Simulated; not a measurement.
# Relaxation of MnRh

Theory: DFT PBEsol, scalar-relativistic, plane waves, PAW. Run with 420 eV cutoff, 18×18×18 k-mesh, Gaussian smearing of 0.10 eV, collinear spin.

What was changed: biaxial strain in the a-b plane, c and atoms relaxed: +6.0 %.

Command:

```bash
dft run input.yaml --threads 1 --pin off --max-ram 2560MiB --backend cpu --events-out ev --progress --plain --runs-dir out
```

Input:

```yaml
crystal:
  lattice:
    - [3.1669039132, 0.0, 0.0]
    - [0.0, 3.1669039132, 0.0]
    - [0.0, 0.0, 2.8800899739]
  atoms:
    - { symbol: Mn, position: [0.0, 0.0, 0.0], spin: 3.69 }
    - { symbol: Rh, position: [0.5, 0.5, 0.5], spin: 0.63 }
basis:
  ecutwfc: 420
kpoints:
  mp_grid: { grid: [18, 18, 18] }
hamiltonian:
  xc: pbesol
scf:
  occupations: { method: gaussian, width: 0.1 }
output:
  forces: true
  stress: true
  eigenvalues: true
  populations: true
magnetization:
  spin_polarized: true
relax:
  adjacent_minimum: "off"
  f_tol: 0.008
  max_steps: 40
  cell: { stress_tol: 0.015, fix: [a, b, gamma] }
```

F is the free energy. Steps run on the plane waves of an earlier cell, but the last one, and at times one on the way, on a freshly chosen basis, so a repeated geometry can differ a little in energy. The held parts of the cell keep their stress, so P needn't end at zero.

Steps:

```tsv
step	F − F(1) (eV)	largest force component (eV/Å)	V (Å³/atom)	P (GPa)
1	0.0000	0.000	14.443	-13.00
2	-0.0103	0.000	14.035	-8.26
3	-0.0118	0.000	14.148	-9.62
4	-0.0118	0.000	14.144	-9.58
5	-0.0115	0.000	14.144	-9.57
```

Relaxed structure:

```xyz
2
Lattice="3.1669 0.0000 0.0000 0.0000 3.1669 0.0000 0.0000 0.0000 2.8206" Properties=species:S:1:pos:R:3 pbc="T T T"
Mn    0.0000    0.0000    0.0000
Rh    1.5835    1.5835    1.4103
```

The structure is tetragonal, space group P4/mmm (No. 123). The conventional cell has a = 3.167 Å, b = 3.167 Å, c = 2.821 Å, α = 90.00°, β = 90.00°, γ = 90.00°. Around Mn (site symmetry 4/mmm) lie 8 Rh at 2.65 Å and 2 Mn at 2.82 Å. Rh (site symmetry 4/mmm) is surrounded by 8 Mn at 2.65 Å and 2 Rh at 2.82 Å.

The run converged. The run took 4.8 min on 1 thread of Arm Neoverse V1, on a shared host, peak memory 0.81 GiB.